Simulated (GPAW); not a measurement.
The system is Al.

```
Al
1.0
     2.82708    0.00000    0.00000
    -1.41354    2.44832    0.00000
     0.00000    0.00000    9.18599
Al
4
Direct
  0.66667 0.33333 0.75000
  0.00000 0.00000 0.50000
  0.33333 0.66667 0.25000
  0.00000 0.00000 0.00000
```

This isn't the form of Al at room conditions, which is fcc.

| Quantity | Value |
| --- | --- |
| Program | GPAW 26.7.0 |
| Task | relaxation of cell and atoms |
| Functional | PBEsol |
| Dispersion | D3(BJ)+ATM |
| Potentials or basis | PAW data sets generated in the run's folder for this functional |
| Cutoff | 600 eV |
| Basis | pw |
| k mesh | 9 × 9 × 3 |
| Occupations | fermi-dirac, width 0.05 eV |
| Spin | no spin polarisation |

At the start: pressure -1.2 GPa; volume 15.90 Å³/atom.

**Question.** Where does the relaxation end?

**Answer.** Over 6 steps the energy falls by 3.5 meV/atom and the volume is 15.66 Å³/atom (-1.5 %); space group P6_3/mmc (No. 194, to 0.05 Å).

Step by step:
| step | energy change (eV) | largest force (eV/Å) | pressure (GPa) | volume (Å³) |
| --- | --- | --- | --- | --- |
| 1 | 0.0000 | 0.0000 | -1.25 | 63.58 |
| 2 | -0.0019 | 0.0000 | -1.13 | 63.50 |
| 3 | -0.0130 | 0.0000 | 0.71 | 62.29 |
| 4 | -0.0137 | 0.0000 | 0.26 | 62.57 |
| 5 | -0.0138 | 0.0000 | 0.26 | 62.57 |
| 6 | -0.0141 | 0.0000 | 0.16 | 62.65 |

Final structure:
```xyz
4
Lattice="2.7952 0.0000 0.0000 -1.3976 2.4207 0.0000 0.0000 0.0000 9.2597" Properties=species:S:1:pos:R:3 pbc="T T T"
Al    1.3976    0.8069    6.9448
Al    0.0000    0.0000    4.6299
Al    0.0000    1.6138    2.3149
Al    0.0000    0.0000    0.0000
```

Caveat: the real-space grid changes only in steps as the cell moves; pairwise dispersion overbinds metals, which lowers pressure and volume.

The GPAW run behind this (4 atoms in its input) took 52 s of wall time on one thread of Intel Xeon Platinum 8488C (Sapphire Rapids). The host was shared with other jobs.
